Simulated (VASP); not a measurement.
# Zn3N2 (Ia-3) in VASP: a series of runs, part 3 of 4

VASP 6.6.1. Earlier steps stand in the parts before.

## Step 4: Relaxation of cell and atoms, PBEsol

INCAR reads:

```
SYSTEM = Zn3N2
PREC = Accurate
ENCUT = 600
EDIFF = 1E-6
ISMEAR = 0
SIGMA = 0.03
LREAL = Auto
LASPH = .TRUE.
NELM = 80
ALGO = Normal
ISIF = 3
LWAVE = .FALSE.
LCHARG = .FALSE.
GGA = PS
IBRION = 2
NSW = 90
EDIFFG = -0.01
KPAR = 8
```

KPOINTS reads:

```
regular mesh
0
G
  4 4 4
  0 0 0
```

POSCAR reads:

```
Zn3N2
1.0
   -4.8657039417      4.8657039417      4.8657039417
    4.8657039417     -4.8657039417      4.8657039417
    4.8657039417      4.8657039417     -4.8657039417
Zn N
24 16
Direct
    0.2763928900      0.0240941700      0.0481893800
    0.7477012800      0.2236071100      0.2717964900
    0.0240952100      0.4759058300      0.7522987200
    0.4759047900      0.2282035100      0.4518106200
    0.4518106200      0.4759047900      0.2282035100
    0.0240941700      0.0481893800      0.2763928900
    0.2717964900      0.7477012800      0.2236071100
    0.4759058300      0.7522987200      0.0240952100
    0.7522987200      0.0240952100      0.4759058300
    0.2236071100      0.2717964900      0.7477012800
    0.0481893800      0.2763928900      0.0240941700
    0.2282035100      0.4518106200      0.4759047900
    0.5240941700      0.2477012800      0.9759047900
    0.7282035100      0.2522987200      0.7763928900
    0.9759058300      0.9518106200      0.7236071100
    0.5481893800      0.5240952100      0.7717964900
    0.5240952100      0.7717964900      0.5481893800
    0.9759047900      0.5240941700      0.2477012800
    0.2522987200      0.7763928900      0.7282035100
    0.7236071100      0.9759058300      0.9518106200
    0.2477012800      0.9759047900      0.5240941700
    0.7763928900      0.7282035100      0.2522987200
    0.9518106200      0.7236071100      0.9759058300
    0.7717964900      0.5481893800      0.5240952100
    0.7291215300      0.4791215300      0.2500000000
    0.7500000000      0.7708784700      0.0208784700
    0.0208784700      0.7500000000      0.7708784700
    0.2500000000      0.7291215300      0.4791215300
    0.4791215300      0.2500000000      0.7291215300
    0.7708784700      0.0208784700      0.7500000000
    0.2708784700      0.5208784700      0.7500000000
    0.2500000000      0.2291215300      0.9791215300
    0.9791215300      0.2500000000      0.2291215300
    0.7500000000      0.2708784700      0.5208784700
    0.5208784700      0.7500000000      0.2708784700
    0.2291215300      0.9791215300      0.2500000000
    0.5000000000      0.0000000000      0.0000000000
    0.0000000000      0.0000000000      0.5000000000
    0.0000000000      0.5000000000      0.0000000000
    0.5000000000      0.5000000000      0.5000000000
```

Potentials or basis: VASP PAW PBE potentials, release 64 (Zn, N).

The run is started by

```console
$ cat potpaw_PBE.64/Zn/POTCAR potpaw_PBE.64/N/POTCAR > POTCAR
$ mpirun -np 8 vasp_std > vasp.out
```

OUTCAR:

```text
SYSTEM = Zn3N2
   PREC = Accurate
   ENCUT = 600
   EDIFF = 1E-6
   ISMEAR = 0
   LREAL = Auto
   LASPH = .TRUE.
   NELM = 80
   ISIF = 3
   GGA = PS
   IBRION = 2
   NSW = 90
   EDIFFG = -0.01

 ion  position               nearest neighbor table
   1  0.276  0.024  0.048-  36 1.99  32 2.05  37 2.11  27 2.27  13 2.70  19 2.70  15 2.74  23 2.74
                             4 2.78
   2  0.748  0.224  0.272-  34 1.99  33 2.05  37 2.11  25 2.27  13 2.70  20 2.70  18 2.74  24 2.74
                             9 2.78
   3  0.024  0.476  0.752-  31 1.99  34 2.05  39 2.11  27 2.27  14 2.70  23 2.70  19 2.74  24 2.74
                            10 2.78
   4  0.476  0.228  0.452-  36 1.99  34 2.05  40 2.11  29 2.27  16 2.70  24 2.70  21 2.74  14 2.74
                             1 2.78
   5  0.452  0.476  0.228-  32 1.99  35 2.05  40 2.11  25 2.27  17 2.70  24 2.70  22 2.74  13 2.74
                            11 2.78
   6  0.024  0.048  0.276-  33 1.99  36 2.05  38 2.11  26 2.27  22 2.70  21 2.70  20 2.74  23 2.74
                            12 2.78
   7  0.272  0.748  0.224-  35 1.99  36 2.05  39 2.11  28 2.27  18 2.70  23 2.70  21 2.74  17 2.74
                             8 2.78
   8  0.476  0.752  0.024-  35 1.99  31 2.05  37 2.11  26 2.27  19 2.70  20 2.70  16 2.74  22 2.74
                             7 2.78
   9  0.752  0.024  0.476-  34 1.99  35 2.05  38 2.11  30 2.27  22 2.70  15 2.70  17 2.74  14 2.74
[... 33 lines left out ...]
  27  0.021  0.750  0.771-  24 1.99  15 1.99  23 2.05  19 2.05   1 2.27   3 2.27
  28  0.250  0.729  0.479-  19 1.99  21 1.99  17 2.05  18 2.05   7 2.27  12 2.27
  29  0.479  0.250  0.729-  13 1.99  14 1.99  21 2.05  16 2.05   4 2.27  10 2.27
  30  0.771  0.021  0.750-  17 1.99  20 1.99  15 2.05  14 2.05   9 2.27  11 2.27
[... 8 lines left out ...]
  39  0.000  0.500  0.000-   3 2.11   7 2.11  11 2.11  14 2.11  18 2.11  23 2.11
  40  0.500  0.500  0.500-   4 2.11   5 2.11  12 2.11  16 2.11  17 2.11  24 2.11

  LATTYP: Found a body centered cubic cell.
 ALAT       =     9.7314078834

  Lattice vectors:

 A1 = (  -4.8657039417,   4.8657039417,   4.8657039417)
 A2 = (   4.8657039417,  -4.8657039417,   4.8657039417)
 A3 = (   4.8657039417,   4.8657039417,  -4.8657039417)

Analysis of symmetry for initial positions (statically):
=====================================================================
 Subroutine PRICEL returns:
 Original cell was already a primitive cell.

 Routine SETGRP: Setting up the symmetry group for a
 body centered cubic supercell.

 Subroutine GETGRP returns: Found 24 space group operations
 (whereof  6 operations were pure point group operations)
 out of a pool of 48 trial point group operations.

The static configuration has the point symmetry S_6 .
 The point group associated with its full space group is T_h .

Analysis of symmetry for dynamics (positions and initial velocities):
=====================================================================
 Subroutine PRICEL returns:
 Original cell was already a primitive cell.

 Routine SETGRP: Setting up the symmetry group for a
 body centered cubic supercell.

 Subroutine GETGRP returns: Found 24 space group operations
 (whereof  6 operations were pure point group operations)
 out of a pool of 48 trial point group operations.

The dynamic configuration has the point symmetry S_6 .
 The point group associated with its full space group is T_h .

 Subroutine INISYM returns: Found 24 space group operations
 (whereof  6 operations are pure point group operations),
 and found     1 'primitive' translations

----------------------------------------------------------------------------------------

                                     Primitive cell

  volume of cell :     460.7836
[... 152 lines left out ...]
   IBRION =      2    ionic relax: 0-MD 1-quasi-New 2-CG
   NFREE  =      1    steps in history (QN), initial steepest desc. (CG)
   ISIF   =      3    stress and relaxation
   ISYM   =      2    0-nonsym 1-usesym 2-fastsym
   POTIM  = 0.5000    time-step for ionic-motion
   TEBEG  =    0.0;   TEEND  =   0.0 temperature during run
   PSTRESS=    0.0 pullay stress
   NELECT =     368.0000    total number of electrons
   NUPDOWN=      -1.0000    fix difference up-down
   EMIN   =  10.00;   EMAX   =-10.00  energy-range for DOS
   EFERMI =   0.00;   METHOD = LEGACY
   ISMEAR =     0;   SIGMA  =   0.03  broadening in eV -4-tet -1-fermi 0-gaus
   EFERMI_NEDOS =   21; number of points for ismear=-14 and -15
   IALGO  =     38    algorithm
   IMIX   =      4    mixing-type and parameters
     AMIX     =   0.40;   BMIX     =  1.00
     AMIX_MAG =   1.60;   BMIX_MAG =  1.00
  volume/ion in A,a.u.               =      11.52        77.74
  Fermi-wavevector in a.u.,A,eV,Ry     =   1.518886  2.870278 31.388828  2.307014
  Thomas-Fermi vector in A             =   2.627946
   LORBIT       =      0    0 simple, 1 ext, 2 COOP (PROOUT), +10 PAW based schemes
   GGA     = PS    functional components
   LHFCALC =     F    Hartree Fock is set to
   AEXX    =    0.0000 exact exchange contribution
   IVDW    =     0    specifies the selected vdW correction
   LEPSILON=     F    determine dielectric tensor
   LRPA    =     F    only Hartree local field effects (RPA)
 conjugate gradient relaxation of ions
 non-spin polarized calculation
 Gauss-broadening in eV      SIGMA  =   0.03
  energy-cutoff  :      600.00
  volume of cell :      460.78
 maximum number of plane-waves:     15444
 NGX is ok and might be reduce to    70
   NGX = 33   NGY = 33   NGZ = 33

--------------------------------------- Ionic step        1  -------------------------------------------

 number of electron     367.9999967 magnetization

 Free energy of the ion-electron system (eV)
  ---------------------------------------------------
  ext. energy  EPLUGINS =         0.00000000
  ---------------------------------------------------
  free energy    TOTEN  =      -173.91748037 eV

  energy without entropy =     -173.91666429  energy(sigma->0) =     -173.91707233

------------------------ aborting loop because EDIFF is reached ----------------------------------------

  FORCE on cell =-STRESS in cart. coord.  units (eV):
  Direction    XX          YY          ZZ          XY          YZ          ZX
  --------------------------------------------------------------------------------------
  -------------------------------------------------------------------------------------
  Total       -4.2990742     -4.2990742     -4.2990742      0.0000000      0.0000000     -0.0000000
  in kB      -14.9481858    -14.9481858    -14.9481858      0.0000000      0.0000000     -0.0000000
  external PRESSURE =     -14.9481858 kB  Pullay stress =       0.0000000 kB
[... 203 lines left out ...]
  FREE ENERGIE OF THE ION-ELECTRON SYSTEM (eV)
  ---------------------------------------------------
  free  energy   TOTEN  =      -173.9382588933 eV

  energy  without entropy=     -173.9374485325  energy(sigma->0) =     -173.93785371

[... ionic steps 4 to 12 ...]

--------------------------------------- Ionic step       13  -------------------------------------------

 number of electron     368.0000073 magnetization

------------------------ aborting loop because EDIFF is reached ----------------------------------------
[... 143 lines left out ...]
--------------------------------------- Ionic step       15  -------------------------------------------

 number of electron     368.0000076 magnetization

 Free energy of the ion-electron system (eV)
  ---------------------------------------------------
  ext. energy  EPLUGINS =         0.00000000
  ---------------------------------------------------
  free energy    TOTEN  =      -173.94423673 eV

  energy without entropy =     -173.94342488  energy(sigma->0) =     -173.94383081

 E-fermi :   3.0059     XC(G=0): -11.9484

 val. band max:        2.9957338070   @ k =   0.0000   0.0000   0.0000
 cond. band min:       3.9875438840   @ k =   0.2500   0.0000   0.0000
 fundamental gap:      0.9918100770
 Fermi energy:         3.0059372104

 k-point     1 :       0.0000    0.0000    0.0000
  band No.  band energies     occupation
      1     -12.4915      2.00000
      2     -11.3798      2.00000
      3     -11.3798      2.00000
      4     -11.3333      2.00000
      5     -11.3333      2.00000
      6     -11.3333      2.00000
[... 1581 lines left out ...]
    195       7.4654      0.00000
    196       7.4654      0.00000
 [bands above 196 left out]

------------------------ aborting loop because EDIFF is reached ----------------------------------------

  FORCE on cell =-STRESS in cart. coord.  units (eV):
  Direction    XX          YY          ZZ          XY          YZ          ZX
  --------------------------------------------------------------------------------------
  -------------------------------------------------------------------------------------
  Total        0.0890004      0.0890004      0.0890004     -0.0000000     -0.0000000     -0.0000000
  in kB        0.3124509      0.3124509      0.3124509     -0.0000000     -0.0000000     -0.0000000
  external PRESSURE =       0.3124509 kB  Pullay stress =       0.0000000 kB
[... 55 lines left out ...]
  FREE ENERGIE OF THE ION-ELECTRON SYSTEM (eV)
  ---------------------------------------------------
  free  energy   TOTEN  =      -173.9442367344 eV

  energy  without entropy=     -173.9434248812  energy(sigma->0) =     -173.94383081

 reached required accuracy - stopping structural energy minimisation
```

Run time: 83 min. Hardware: 8 MPI ranks of AMD EPYC 7R43 (Zen 3), shared host; peak memory 1.2 GiB.

What came out:

```yaml
Free_energy: -173.9442 eV
Relaxed_volume: 11.41 Å³/atom
Relaxed_cell: a = 8.401 Å, b = 8.401 Å, c = 8.401 Å, α = 109.47°, β = 109.47°, γ = 109.47°
Space_group_after_relaxing_to_0.05_Å: Ia-3 (No. 206)
Energy_gained_by_relaxing: 0.7 meV/atom
Ionic_steps: 15
Pressure_after_relaxing: 0.0 GPa
Largest_force_after_relaxing: 0.008 eV/Å
Band_gap_on_the_k_mesh: none (metal or under the smearing width)
```

Forces on the atoms (eV/Å):
```
Zn  -0.007 -0.003  0.002
Zn  -0.002 -0.007  0.003
Zn   0.007 -0.003 -0.002
Zn   0.007  0.003  0.002
Zn   0.002  0.007  0.003
Zn  -0.003  0.002 -0.007
Zn   0.003 -0.002 -0.007
Zn  -0.003 -0.002  0.007
Zn  -0.002  0.007 -0.003
Zn  -0.007  0.003 -0.002
Zn   0.002 -0.007 -0.003
Zn   0.003  0.002  0.007
Zn   0.003  0.002 -0.007
Zn  -0.003  0.002  0.007
Zn   0.003 -0.002  0.007
Zn  -0.002 -0.007 -0.003
Zn  -0.007 -0.003 -0.002
Zn  -0.007  0.003  0.002
Zn   0.002  0.007 -0.003
Zn   0.007  0.003 -0.002
Zn   0.002 -0.007  0.003
Zn   0.007 -0.003  0.002
Zn  -0.002  0.007  0.003
Zn  -0.003 -0.002 -0.007
N    0.000  0.000  0.006
N   -0.006  0.000  0.000
N    0.000 -0.006  0.000
N    0.006  0.000  0.000
N    0.000  0.006  0.000
N    0.000  0.000 -0.006
N    0.000  0.000 -0.006
N    0.006  0.000  0.000
N    0.000  0.006  0.000
N   -0.006  0.000  0.000
N    0.000 -0.006  0.000
N    0.000  0.000  0.006
N    0.000  0.000  0.000
N    0.000  0.000  0.000
N    0.000  0.000  0.000
N    0.000  0.000  0.000
```

Step by step:
| step | energy change (eV) | largest force (eV/Å) | pressure (GPa) | volume (Å³) |
| --- | --- | --- | --- | --- |
| 1 | 0.0000 | 0.0338 | -1.49 | 460.78 |
| 2 | -0.0132 | 0.0343 | 0.93 | 453.65 |
| 3 | -0.0208 | 0.0336 | 0.00 | 456.38 |
| 4 | -0.0208 | 0.0336 | 0.02 | 456.28 |
| 5 | -0.0208 | 0.0336 | 0.05 | 456.19 |
| 6 | -0.0219 | 0.0273 | 0.06 | 456.20 |
| 7 | -0.0240 | 0.0274 | 0.05 | 456.22 |
| 8 | -0.0242 | 0.0347 | 0.05 | 456.23 |
| 9 | -0.0250 | 0.0274 | 0.01 | 456.35 |
| 10 | -0.0258 | 0.0202 | -0.02 | 456.53 |
| 11 | -0.0256 | 0.0321 | -0.12 | 456.90 |
| 12 | -0.0260 | 0.0212 | -0.10 | 456.68 |
| 13 | -0.0264 | 0.0162 | 0.01 | 456.39 |
| 14 | -0.0264 | 0.0139 | 0.09 | 456.20 |
| 15 | -0.0268 | 0.0076 | 0.03 | 456.37 |

Final structure:
```
Zn N
1.0
    -4.85013    4.85013    4.85013
     4.85013   -4.85013    4.85013
     4.85013    4.85013   -4.85013
Zn N
24 16
Direct
  0.27732 0.02623 0.04887
  0.74891 0.22268 0.27155
  0.02264 0.47377 0.75109
  0.47736 0.22845 0.45113
  0.45113 0.47736 0.22845
  0.02623 0.04887 0.27732
  0.27155 0.74891 0.22268
  0.47377 0.75109 0.02264
  0.75109 0.02264 0.47377
  0.22268 0.27155 0.74891
  0.04887 0.27732 0.02623
  0.22845 0.45113 0.47736
  0.52623 0.24891 0.97736
  0.72845 0.25109 0.77732
  0.97377 0.95113 0.72268
  0.54887 0.52264 0.77155
  0.52264 0.77155 0.54887
  0.97736 0.52623 0.24891
  0.25109 0.77732 0.72845
  0.72268 0.97377 0.95113
  0.24891 0.97736 0.52623
  0.77732 0.72845 0.25109
  0.95113 0.72268 0.97377
  0.77155 0.54887 0.52264
  0.73000 0.48000 0.25000
  0.75000 0.77000 0.02000
  0.02000 0.75000 0.77000
  0.25000 0.73000 0.48000
  0.48000 0.25000 0.73000
  0.77000 0.02000 0.75000
  0.27000 0.52000 0.75000
  0.25000 0.23000 0.98000
  0.98000 0.25000 0.23000
  0.75000 0.27000 0.52000
  0.52000 0.75000 0.27000
  0.23000 0.98000 0.25000
  0.50000 0.00000 0.00000
  0.00000 0.00000 0.50000
  0.00000 0.50000 0.00000
  0.50000 0.50000 0.50000
```

Caveat: the PAW data sets were made with another functional, which shifts forces and pressure a little.

(Continued in part 4 of 4.)
